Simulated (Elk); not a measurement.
## Bands of YN

```
Y N
1.0
     4.03987    0.00000    0.00000
    -2.01994    3.49863    0.00000
     0.00000    0.00000    4.92983
Y N
2 2
Cartesian
  0.0000 2.3324 3.6974
  2.0199 1.1662 1.2325
  0.0000 2.3324 1.2325
  2.0199 1.1662 3.6974
```

Atoms are numbered in the order listed.

The cell is the one relaxed in the Materials Project (mp-6913), not relaxed further here; entries there can be hypothetical.

Theory: Elk 11.2.3 with local patches, DFT, PBE, all-electron APW+lo, Dirac cores, scalar-relativistic bands.

Settings: a Γ-centred 7×7×5 k mesh, Fermi–Dirac smearing of 0.0272 eV, R·Kmax = 8 on the mean sphere radius, lmax = 10, no spin polarisation; no run of a second program bears this one out, and levels, gaps and moments can depend on Elk's basis and start.

Points in fractions of the reciprocal vectors of this cell: Γ (0, 0, 0), M (0.5, 0, 0), K (0.333, 0.333, 0), A (0, 0, 0.5), L (0.5, 0, 0.5), H (0.333, 0.333, 0.5). The path joins them by straight lines in the order Γ–M–K–Γ–A–L–H–A–L; legs that retrace an earlier one aren't tabulated. Energies are in eV from the top of the valence band.

**Question.** Is there a gap, and where are the band edges?

**Answer.** 0.74 eV, indirect from Γ to K (0.333, 0.333, 0).

**Question.** List the levels between -20 and 10 eV at the symmetry points.

**Answer.** 
Γ: -12.62, -12.31, -2.16 (×2), -1.97 (×2), -1.30, 0.00, 1.87, 3.02 (×2), 5.05, 6.00 (×2), 6.32, 7.75 (×2), 8.43, 8.91 (×2), 9.83
M: -11.88, -11.81, -2.54, -1.62, -1.25, -1.21, -1.05, -0.63, 2.01, 2.63, 2.89, 5.28, 5.43, 6.05, 6.78, 7.11, 7.20, 7.56, 8.81, 8.99
K: -11.76 (×2), -1.75 (×2), -1.51, -1.19 (×2), -0.27, 0.74, 1.60, 4.58, 5.37 (×2), 6.38 (×2), 6.85 (×2), 7.86
A: -12.00 (×2), -2.44 (×2), -2.31 (×4), 3.40 (×2), 5.46 (×4), 8.09 (×4), 9.44 (×2)
L: -11.43 (×2), -3.17 (×2), -1.85 (×2), -1.16 (×2), 3.27 (×2), 4.77 (×2), 5.89 (×2), 6.37 (×2), 8.82 (×2), 9.46 (×2)
H: -11.34 (×2), -3.05 (×2), -1.62 (×2), -1.37 (×2), 2.33 (×2), 4.90 (×2), 6.43 (×2), 6.67 (×2), 9.59 (×2), 9.61 (×2)

**Question.** What is the character of the state at the top of the valence band on the path?

**Answer.** N p 65 %, Y f 2 % inside the spheres, with 31 % between them (or in higher l).

**Question.** What is the character of the state at the bottom of the conduction band on the path?

**Answer.** Y d 40 % inside the spheres, with 59 % between them (or in higher l).

The Elk run behind this (4 atoms in its input) needed 4 min of wall time on one thread of Arm Neoverse N1. Launch command: `OMP_NUM_THREADS=1 elk`. The host was shared with other jobs, which can slow a run.
